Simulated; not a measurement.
TiRh: what changed settings do

The reference input for the program (plane-wave DFT with PAW):

```yaml
crystal:
  lattice:
    - [3.115202, 0.0, 0.0]
    - [0.0, 3.115202, 0.0]
    - [0.0, 0.0, 3.115202]
  atoms:
    - { symbol: Ti, position: [0.5, 0.5, 0.5] }
    - { symbol: Rh, position: [0.0, 0.0, 0.0] }
basis:
  ecutwfc: 420
kpoints:
  mp_grid: { grid: [6, 6, 6] }
hamiltonian:
  xc: pbe
scf:
  occupations: { method: gaussian, width: 0.1 }
output:
  forces: true
  stress: true
  eigenvalues: true
```

Command:

```bash
dft run input.yaml --threads 1 --pin off --max-ram 1331MiB --backend cpu --events-out ev --progress --plain --runs-dir out
```

The run converges in 6 SCF iterations on 20 irreducible k-points: pressure -0.64 GPa, no gap.

These settings were drawn at random to show what each does; none of the numbers is a converged property of the crystal. Each trial's input is given as a difference from the reference's; energies are extrapolated to zero smearing where there is one, and pressure is positive in compression. Charged cells sit in a uniform background, and their pressures hang on that convention.

Trial 1:

```diff
 basis:
-  ecutwfc: 420
+  ecutwfc: 0
 scf:
+  n_extra_bands: 2
+  max_iter: 3
+  convergence: { accept_max_iter: true }
```

The program refuses the input:

```text
Error: invalid value for `basis.ecutwfc`: must be finite and > 0; got 0 eV
```

Next try, with these keys changed back:

```diff
 basis:
-  ecutwfc: 0
+  ecutwfc: 420
```

It warns that the printed bands weren't solved further after the SCF. The run stops unconverged after 3 SCF iterations (the limit was accepted, so it prints numbers of an unconverged density).

Next try, with these keys changed back:

```diff
 scf:
-  max_iter: 3
-  convergence: { accept_max_iter: true }
+  max_iter: 53
```

The run converges in 6 SCF iterations on 20 irreducible k-points: the reference's energy to 0.01 meV per atom, pressure -0.64 GPa, no gap.

Trial 2:

```diff
 basis:
-  ecutwfc: 420
+  ecutwfc: 460
 hamiltonian:
-  xc: pbe
+  xc: blyp
```

The run converges in 6 SCF iterations on 20 irreducible k-points: pressure 6.55 GPa, no gap.

Trial 3:

```diff
 basis:
+  xc_grid: 4
 kpoints:
-  mp_grid: { grid: [6, 6, 6] }
+  mp_grid: { grid: [1, 4, 4] }
 scf:
+  mixing: { ndim: 2 }
+  initial_density: { chi_scale: 0, normalization: atom }
+  eigensolver: { mixed_precision: false }
+  max_iter: 87
 output:
-  stress: true
+  stress: false
```

The run converges in 9 SCF iterations on 6 irreducible k-points: energy 518 meV per atom below the reference, no gap. It warns that the mesh lowers the symmetry.

Trial 4:

```diff
 crystal:
+  symmetry: { detect: false }
 basis:
-  ecutwfc: 420
+  ecutwfc: "11 Ha"
 kpoints:
-  mp_grid: { grid: [6, 6, 6] }
+  mp_grid: { grid: [1, 1, 1], shift: [0.35, 0.12, 0.97] }
 hamiltonian:
+  hubbard: { sites: [{ species: Ti, l: d, u_eff: 1.1 }] }
 scf:
+  mixing:
+    algorithm: broyden
+    beta: 0.39
+    ndim: 12
+    globalisation: backtrack
+  initial_density: { chi_scale: 0, normalization: atom }
+  max_iter: 62
```

The run converges in 17 SCF iterations on 1 irreducible k-point: pressure 3.09 GPa, no gap. It warns that the cutoff lies under the recommended one, 420 eV for these potentials. Under a U the state reached may not be the lowest.

Trial 5:

```diff
 crystal:
   atoms:
-    - { symbol: Ti, position: [0.5, 0.5, 0.5] }
-    - { symbol: Rh, position: [0.0, 0.0, 0.0] }
+    - { symbol: Ti, position: [0.5, 0.5, 0.5], spin: -0.5 }
+    - { symbol: Rh, position: [0.0, 0.0, 0.0], spin: -0.5 }
 basis:
-  ecutwfc: 420
+  ecutwfc: "28 Ry"
 hamiltonian:
-  xc: pbe
+  xc: r2scan
 scf:
-  occupations: { method: gaussian, width: 0.1 }
+  occupations: { method: tetrahedron_uncorrected }
+  lower_state_search: "off"
+  max_iter: 81
 output:
+  populations: true
+magnetization:
+  spin_polarized: false
```

The program refuses the input:

```text
Error: inconsistent input (magnetization.spin_polarized): false but per-atom `spin:`, `per_species`, `initial_magnetization`, `magnetic_field`, or `spin_locking` is set
```

Next try, with these keys changed back:

```diff
 crystal:
   atoms:
-    - { symbol: Ti, position: [0.5, 0.5, 0.5], spin: -0.5 }
-    - { symbol: Rh, position: [0.0, 0.0, 0.0], spin: -0.5 }
+    - { symbol: Ti, position: [0.5, 0.5, 0.5] }
+    - { symbol: Rh, position: [0.0, 0.0, 0.0] }
 scf:
-  lower_state_search: "off"
 output:
-  populations: true
-magnetization:
-  spin_polarized: false
```

The run converges in 7 SCF iterations on 20 irreducible k-points: pressure -3.68 GPa, no gap. It warns that the printed bands weren't solved further after the SCF; that the cutoff lies under the recommended one, 500 eV for these potentials.

Trial 6:

```diff
+total_charge: 1
 basis:
-  ecutwfc: 420
+  ecutwfc: "11 Ha"
 kpoints:
-  mp_grid: { grid: [6, 6, 6] }
+  mp_grid: { kspacing: 1.4 }
 hamiltonian:
+  hubbard: { sites: [{ species: Ti, l: d, u_eff: 3.9 }] }
+  dispersion: d3bj
 scf:
-  occupations: { method: gaussian, width: 0.1 }
+  occupations: { method: methfessel_paxton, width: 0.091 }
+  mixing: { algorithm: broyden, ndim: 2 }
+  max_iter: 300
+magnetization:
+  spin_polarized: true
+  initial_magnetization: 4.0
```

The run converges in 90 SCF iterations on 4 irreducible k-points: pressure 27.24 GPa (with the neutralising background of the charged cell), no gap, cell moment 0.52 μB. It warns that the cutoff lies under the recommended one, 420 eV for these potentials; that the count of filled bands differs between k-points; that the state wasn't tested for a lower one.

Cost: 8 of the runs behind this (inputs of 2 atoms; 1 unconverged or failed) lasted 2.1 to 22 s of wall time each (median 2.9 s), on one thread (processor not recorded). For example: PBE single point (3 runs), 2.1 to 2.9 s each; BLYP single point, 2.9 s; PBE+U single point, 3.5 s; r2SCAN single point, 3.7 s; PBE+D3(BJ)+U single point, 22 s. This isn't a like-for-like benchmark. The program was a development build.
